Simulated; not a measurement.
## How the functional moves the response of SiC (P6_3mc) (PBEsol, r²SCAN and LDA)

```
CELL_PARAMETERS angstrom
3.07577 0.00000 0.00000
-1.53789 2.66370 0.00000
0.00000 0.00000 5.04754
ATOMIC_POSITIONS crystal
Si 0.33333 0.66667 0.00459
Si 0.66667 0.33333 0.50459
C 0.33333 0.66667 0.38041
C 0.66667 0.33333 0.88041
```

This cell (10.34 Å³ an atom) was relaxed by PAW under PBEsol, and each functional gets its own cell relaxed so. Quantity: Kohn-Sham band edges (generalised Kohn-Sham for r²SCAN; the gap between refined extrema, the direct gap on the fine mesh).

Runs: (1) PBEsol, all-electron LAPW, scalar-relativistic; k mesh 8×8×6, fixed occupations, basis error target 1 meV/atom. (2) r²SCAN, all-electron LAPW, scalar-relativistic; k mesh 8×8×6, fixed occupations, basis error target 1 meV/atom. (3) LDA, all-electron LAPW, scalar-relativistic; k mesh 8×8×4, fixed occupations, basis error target 1 meV/atom.

Under PBEsol: gap = 2.12 eV, least direct gap = 3.86 eV, electron conductivity mass = 0.352 mₑ, ε∞ without local fields (PAW) = 7.44.

Question: Which way does r²SCAN move the volume, and by how much?

Answer: a = 3.075, c = 5.048 Å, 10.34 Å³ an atom: the same within 0.1 %.

Question: What does r²SCAN give for these quantities?

Answer: 

```
                     quantity    PBEsol    r²SCAN     change
                          gap   2.12 eV   2.66 eV      +25 %
             least direct gap   3.86 eV   4.48 eV      +16 %
   electron conductivity mass  0.352 mₑ  0.351 mₑ  under 1 %
ε∞ without local fields (PAW)      7.44      6.60      -11 %
```

Question: Which way does LDA move the volume, and by how much?

Answer: a = 3.056, c = 5.016 Å, 10.14 Å³ an atom: 1.9 % smaller.

Question: What does LDA give for these quantities?

Answer: 

```json
{"quantity": "gap", "PBEsol": "2.12 eV", "LDA": "2.13 eV", "change": "under 1 %"}
{"quantity": "least direct gap", "PBEsol": "3.86 eV", "LDA": "3.92 eV", "change": "+2 %"}
{"quantity": "electron conductivity mass", "PBEsol": "0.352 mₑ", "LDA": "0.352 mₑ", "change": "under 1 %"}
{"quantity": "ε∞ without local fields (PAW)", "PBEsol": "7.44", "LDA": "7.34", "change": "-1 %"}
```

Limits of these numbers: semilocal gaps are low, and light masses and ε∞ follow the gap.

Time and hardware: 9 timed runs behind this (inputs of 4 atoms) took 13 to 83 s of wall time each (median 56 s), on 2 threads of Arm Neoverse V1. For example: PBEsol band structure (2 runs), 56 to 61 s each; LDA band structure (2 runs), 53 to 68 s each; r2SCAN band structure (2 runs), 63 to 83 s each. Launch command: `dft run input.yaml --threads 2 --pin off --max-ram 6144MiB --backend cpu --events-out ev --progress --plain --runs-dir out`. This isn't a like-for-like benchmark. The hosts were shared, so the times are rough. The program was a development build.
